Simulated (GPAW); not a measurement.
MnI2:

```
I Mn
1.0
     4.16000    0.00000    0.00000
    -2.08000    3.60267    0.00000
     0.00000    0.00000    6.82000
I Mn
2 1
Direct
  0.66667 0.33333 0.75000
  0.33333 0.66667 0.25000
  0.00000 0.00000 0.00000
```

Program: GPAW 26.7.0. Alike in all runs: spin collinear, ferromagnetic start; cell as given; cutoff (eV) 600; smearing fermi-dirac 0.05 eV. Hardware: 1 thread of Arm Neoverse V2, with other jobs on the host.

Q: Order these runs on this cell by their wall time, lowest first.
A. task single point; level PBEsol; potentials or basis PAW data sets generated in the run's folder for this functional, pw; k mesh 7 × 7 × 4
B. task band structure; level r2SCAN; potentials or basis GPAW PAW data sets (gpaw-data 1.2.1), pw; k mesh 5 × 5 × 3; band path GMKGALHA,LM,KH; band points 100
C. task band structure; level PBEsol; potentials or basis PAW data sets generated in the run's folder for this functional, pw; k mesh 5 × 5 × 3; band path GMKGALHA,LM,KH; band points 100

A: A (81 s), C (270 s), B (770 s).
